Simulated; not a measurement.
**CaP2H6O9 — ²H nuclear quadrupole resonance**

Cell: a Materials Project structure (computed, not necessarily an observed phase), taken as it stands.

```cif
data_CaP2H6O9
_symmetry_space_group_name_H-M 'P-1'
_symmetry_Int_Tables_number 2
_cell_length_a 5.6616
_cell_length_b 6.2940
_cell_length_c 11.9638
_cell_angle_alpha 92.992
_cell_angle_beta 96.632
_cell_angle_gamma 114.191
loop_
_atom_site_label
_atom_site_type_symbol
_atom_site_symmetry_multiplicity
_atom_site_Wyckoff_symbol
_atom_site_fract_x
_atom_site_fract_y
_atom_site_fract_z
Ca Ca 2 i 0.9603 0.2271 0.8974
H3 H 2 i 0.5621 0.4588 0.8042
H5 H 2 i 0.3135 0.9349 0.7945
H7 H 2 i 0.3550 0.2865 0.5175
H9 H 2 i 0.9712 0.2960 0.5117
H11 H 2 i 0.9453 0.8592 0.6974
H13 H 2 i 0.1422 0.1138 0.6933
P15 P 2 i 0.4692 0.7231 0.9028
P17 P 2 i 0.7353 0.3874 0.6271
O19 O 2 i 0.2388 0.6587 0.9671
O21 O 2 i 0.7456 0.8278 0.9665
O23 O 2 i 0.4058 0.4839 0.8274
O25 O 2 i 0.4796 0.9149 0.8186
O27 O 2 i 0.7776 0.3974 0.7558
O29 O 2 i 0.4289 0.2396 0.5872
O31 O 2 i 0.8785 0.2414 0.5790
O33 O 2 i 0.8240 0.6267 0.5808
O35 O 2 i 0.0663 0.0025 0.7478
```

One atom of each set is listed.

Method: Kohn–Sham DFT, r2SCAN, plane waves and PAW, scalar-relativistic, 500 eV cutoff, Γ-centred 5×4×2 k-points, Fermi–Dirac smearing 0.02 eV.

²H: I = 1, Q = 2.858 mb (year-2017 value). Static lattice, zero field.

Problem. At which frequencies do the ²H NQR lines lie?

Solution. For I = 1 the lines are ν± = (3/4)|C_Q|(1 ± η/3) and ν₀ = |C_Q|η/2.

```tsv
site	atoms	V_zz (10²¹ V/m²)	C_Q (MHz)	η	line frequencies (MHz)
H3	2	2.08	0.144	0.11	0.00823, 0.104, 0.112
H5	2	2.50	0.172	0.12	0.00996, 0.124, 0.134
H7	2	2.77	0.191	0.14	0.0133, 0.137, 0.150
H9	2	2.51	0.173	0.14	0.0123, 0.124, 0.136
H11	2	3.09	0.213	0.12	0.0131, 0.154, 0.167
H13	2	3.55	0.245	0.12	0.0152, 0.176, 0.192
```

At H3, H5, H7, H9, H11 and H13 V_zz points along its bond to O (within 4°) in each case.

The largest force is 0.7 eV/Å, so the atoms aren't at the calculated equilibrium and relaxing them would move these values. The lattice is static: at room temperature water may turn and average the couplings of its hydrogen.

The run took 4.3 min of wall time (4.3 min of CPU time) and 1.8 GiB at its peak, on 1 thread of Arm Neoverse V1 (aarch64; 8 cores open to the job, memory cap 2.5 GiB, no GPU), a shared host with a load of 0.4 a core.
